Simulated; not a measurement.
# TiPd (P4/mmm): equation of state

Aim: energy against volume of TiPd in PBEsol, for its equilibrium volume and stiffness.

Program: an electronic-structure code. These are calculated values, not measurements. Logs are shortened: lines on timing, memory, paths and dates and some standing lists are left out, and cuts for length are marked.

## 1. The structure

Symmetry: P4/mmm, No. 123, tetragonal system. Conventional cell: a = 2.815 Å, b = 2.815 Å, c = 3.866 Å, α = 90.00°, β = 90.00°, γ = 90.00°. Around Pd (site symmetry 4/mmm) lie 8 Ti at 2.77 Å and 4 Pd at 2.81 Å. Around Ti (site symmetry 4/mmm) lie 8 Pd at 2.77 Å and 4 Ti at 2.81 Å.

The cell comes from a database or a generator and needn't be the stable form of this composition.

## 2. Equation of state, PBEsol

Potentials or basis: all-electron LAPW, scalar-relativistic.

This step only gathers the single runs of the series.

What came out:

| Item | Value |
| --- | --- |
| Equilibrium volume | 14.95 Å³/atom |
| Bulk modulus at fixed shape and positions | 176 GPa |
| Pressure derivative of the bulk modulus | 4.6 |

Energy against volume, from the lowest point:
| volume (Å³/atom) | energy (meV/atom) |
| --- | --- |
| 14.395 | 12.03 |
| 14.701 | 2.23 |
| 15.007 | 0.00 |
| 15.313 | 4.52 |
| 15.620 | 15.06 |
| 15.926 | 30.98 |
| 16.232 | 51.69 |

Caveat: the cell was scaled at fixed shape and fractional positions, which overstates the stiffness of a crystal with free parameters, most of all of layers and chains.

Cost: the PBEsol equation of state behind this (2 atoms in its input) took 2.4 min of wall time on one thread of Arm Neoverse V2. The host was shared with other jobs. The program was a development build.
